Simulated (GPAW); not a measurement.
Crystal: GaN.

```
Ga N
1.0
     3.18000    0.00000    0.00000
    -1.59000    2.75396    0.00000
     0.00000    0.00000    5.16600
Ga N
2 2
Cartesian
  1.5900 0.9180 2.5830
  0.0000 1.8360 0.0000
  1.5900 0.9180 4.5203
  0.0000 1.8360 1.9373
```

| Quantity | Value |
| --- | --- |
| Program | GPAW 26.7.0 |
| Task | relaxation of cell and atoms |
| Functional | PBE |
| Dispersion | D3(BJ) |
| Potentials or basis | GPAW PAW data sets (gpaw-data 1.2.1) |
| Cutoff | 800 eV |
| Basis | pw |
| k mesh | 10 × 10 × 5 |
| Occupations | fermi-dirac, width 0.05 eV |
| Spin | no spin polarisation |

At the start: pressure 11.5 GPa; volume 11.31 Å³/atom.

Problem. Where does the relaxation end?

Solution. Over 21 steps the energy falls by 23.6 meV/atom and the volume is 11.92 Å³/atom (+5.4 %); space group P6_3mc (No. 186, to 0.05 Å).

Step by step:
| step | energy change (eV) | largest force (eV/Å) | pressure (GPa) | volume (Å³) |
| --- | --- | --- | --- | --- |
| 1 | 0.0000 | 0.1806 | 11.50 | 45.24 |
| 2 | -0.0209 | 0.1118 | 10.02 | 45.52 |
| 3 | -0.0519 | 0.0105 | 7.35 | 46.04 |
| 4 | -0.0794 | 0.0750 | 3.97 | 46.76 |
| 5 | -0.0932 | 0.1036 | 0.40 | 47.59 |
| 6 | -0.0909 | 0.0453 | -2.69 | 48.37 |
| 7 | -0.0911 | 0.0422 | -2.63 | 48.35 |
| 8 | -0.0916 | 0.0362 | -2.49 | 48.32 |
| 9 | -0.0922 | 0.0277 | -2.29 | 48.26 |
| 10 | -0.0929 | 0.0174 | -2.03 | 48.20 |
| 11 | -0.0937 | 0.0061 | -1.71 | 48.11 |
| 12 | -0.0943 | 0.0054 | -1.35 | 48.02 |
| 13 | -0.0946 | 0.0145 | -0.94 | 47.92 |
| 14 | -0.0947 | 0.0205 | -0.46 | 47.79 |
| 15 | -0.0944 | 0.0188 | 0.08 | 47.66 |
| 16 | -0.0944 | 0.0183 | 0.08 | 47.66 |
| 17 | -0.0944 | 0.0173 | 0.08 | 47.66 |
| 18 | -0.0944 | 0.0158 | 0.08 | 47.66 |
| 19 | -0.0944 | 0.0138 | 0.07 | 47.66 |
| 20 | -0.0944 | 0.0115 | 0.07 | 47.66 |
| 21 | -0.0944 | 0.0089 | 0.07 | 47.66 |

Final structure:
```
Ga N
1.0
     3.23446    0.00000    0.00000
    -1.61723    2.80113    0.00000
     0.00000    0.00000    5.26083
Ga N
2 2
Direct
  0.66667 0.33333 0.49907
  0.33333 0.66667 0.99907
  0.66667 0.33333 0.87590
  0.33333 0.66667 0.37590
```

Caveat: the data sets keep Ga 3d, Li 1s and Be 1s frozen, and some such compounds lay over 1.5 % in volume off other programs; the real-space grid changes only in steps as the cell moves.

Timing: the PBE+D3(BJ) cell relaxation behind this (4 atoms in its input) took 11 min (wall time) on one thread of Arm Neoverse V2. The host was shared with other jobs, which can slow a run.
